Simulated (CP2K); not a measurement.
# CuPt under changes of volume

One of the cells (13.644 Å³/atom); the others are scaled copies at fixed shape and fractional positions:

```
CELL_PARAMETERS angstrom
4.52657 0.00000 0.00000
3.70659 2.59828 0.00000
3.70659 1.16975 2.32007
ATOMIC_POSITIONS crystal
Pt 0.50000 0.50000 0.50000
Cu 0.00000 0.00000 0.00000
```

The cell comes from a database or a generator and needn't be the stable form of this composition.

| Item | Value |
| --- | --- |
| Program | CP2K 2026.2 |
| Functional | PBE |
| Potentials or basis | POTENTIAL_UZH Pt GTH-PBE-q18, Cu GTH-PBE-q11; TZVP-MOLOPT-PBE-GTH basis |
| Density cutoff | 6123 eV |
| k mesh | 11 × 11 × 11 |
| Occupations | fermi-dirac, width 0.05 eV |
| Spin | no spin polarisation |

| volume (Å³/atom) | energy over the lowest point (meV/atom) | pressure (GPa) |
| --- | --- | --- |
| 12.825 | 80.60 | 23.3 |
| 13.098 | 46.48 | 17.0 |
| 13.371 | 22.45 | 11.4 |
| 13.644 | ? | ? |
| 13.916 | 0.18 | 2.1 |
| 14.189 | 0.00 | -1.8 |
| 14.462 | 6.02 | -5.2 |

What does the run at 13.644 Å³/atom give?

Energy over the lowest point 7.36 meV/atom; pressure 6.4 GPa.

Worked out: A Birch-Murnaghan fit of order 3 (a polynomial in V^(-2/3)) to the other rows has its minimum at 14.06 Å³/atom with B0 = V·E''(V) = 199 GPa and B' = 5.2 at fixed shape and positions, which overstates the stiffness. It gives 7.35 meV/atom at 13.644 Å³/atom, against the run's 7.36, and -dE/dV = 6.4 GPa, against 6.4.

Energies are extrapolated to zero smearing.

Caveats: the basis of atomic orbitals isn't converged, which shifts pressures, moduli and gaps.

Cost: 7 timed runs behind this (PBE single point; inputs of 2 atoms) took 3.7 to 5.9 min of wall time each (median 5.5 min), on one thread of Intel Xeon 6975P-C (Granite Rapids). Launch command: `OMP_NUM_THREADS=1 cp2k.psmp -i cupt_eos.inp -o cupt_eos.out`. The hosts were shared with other jobs.
